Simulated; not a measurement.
Polymorphs of BeP2

Theory: DFT PBE, scalar-relativistic, plane waves, PAW. All cells share a 420 eV cutoff and Γ-centred k meshes spaced at most 0.3 Å⁻¹ (0.19 for metals, 2π included).

All energies are static (0 K, no zero-point motion). The comparison covers the computed candidates alone. The k mesh leaves about 4 meV/atom of noise in metals. No dispersion correction is applied, so the spacing between layers, chains or molecules is poorly fixed, and with it the volume and density (BeP2 I4_1/amd). No run is spin-polarised.

```
#         started from         space group  atoms  V (Å³/atom)  ΔE (meV/atom)  gap on mesh (eV)
1        database cell       C2/c (No. 15)     24         15.9              0              0.86
2  Cu2Sb type, changed    P4/nmm (No. 129)      6         15.4            428              0.00
3  ThSi2 type, changed  I4_1/amd (No. 141)      6         17.6            648              0.00
```

The lowest structure: Space group C2/c (No. 15), monoclinic, a = 10.066 Å, b = 10.066 Å, c = 7.939 Å, β = 108.4°. Around Be on Wyckoff site f (4 atoms of the primitive cell) lie 4 P at 2.13–2.19 Å; Be on Wyckoff site f (4 atoms of the primitive cell) is coordinated by 4 P at 2.12–2.19 Å; P on Wyckoff site e (2 atoms of the primitive cell) is coordinated by 2 Be at 2.19 Å and 2 P at 2.22 Å; around P on Wyckoff site f (4 atoms of the primitive cell) lie 2 Be at 2.18–2.19 Å and 2 P at 2.22 Å; P on Wyckoff site e (2 atoms of the primitive cell) is coordinated by 2 Be at 2.18 Å and 2 P at 2.22 Å. Its energy against the elements is -0.350 eV/atom. Energies over the elements count from the lowest elemental structures computed at the same level, with no empirical corrections.

```cif
data_structure
_symmetry_space_group_name_H-M 'C2/c'
_symmetry_Int_Tables_number 15
_cell_length_a 10.0662
_cell_length_b 10.0660
_cell_length_c 7.9393
_cell_angle_alpha 90.000
_cell_angle_beta 108.434
_cell_angle_gamma 90.000
_cell_volume 763.19
loop_
_atom_site_label
_atom_site_type_symbol
_atom_site_symmetry_multiplicity
_atom_site_Wyckoff_symbol
_atom_site_fract_x
_atom_site_fract_y
_atom_site_fract_z
_atom_site_occupancy
Be1 Be 8 f 0.17032 0.93939 0.92671 1
Be2 Be 8 f 0.41656 0.18645 0.92347 1
P1 P 4 e 0.50000 0.44307 0.25000 1
P2 P 8 f 0.75458 0.18775 0.24708 1
P3 P 4 e 0.50000 0.93221 0.25000 1
P4 P 8 f 0.58061 0.31206 0.07861 1
P5 P 8 f 0.33378 0.06393 0.08305 1
```

The second: Space group P4/nmm (No. 129), tetragonal, a = 3.534 Å, c = 7.384 Å. Be has 5 P at 2.10–2.22 Å; around P on Wyckoff site a (2 atoms of the primitive cell) lie 4 Be at 2.22 Å and 4 P at 2.50 Å; around P on Wyckoff site c (2 atoms of the primitive cell) lie 1 Be at 2.10 Å and 4 P at 2.54 Å.

Timing: 7 of the runs behind this (inputs of 2 to 24 atoms) needed 4 s to 3.3 min of wall time each (median 39 s), on one thread of AMD EPYC 7R13 (Zen 3) or Arm Neoverse V2 (where recorded). Launch command of the longest: `dft run input.yaml --threads 1 --pin off --max-ram 2560MiB --backend cpu --events-out ev --progress --plain --runs-dir out`. Some hosts were shared, so the times are rough. The program was a development build.
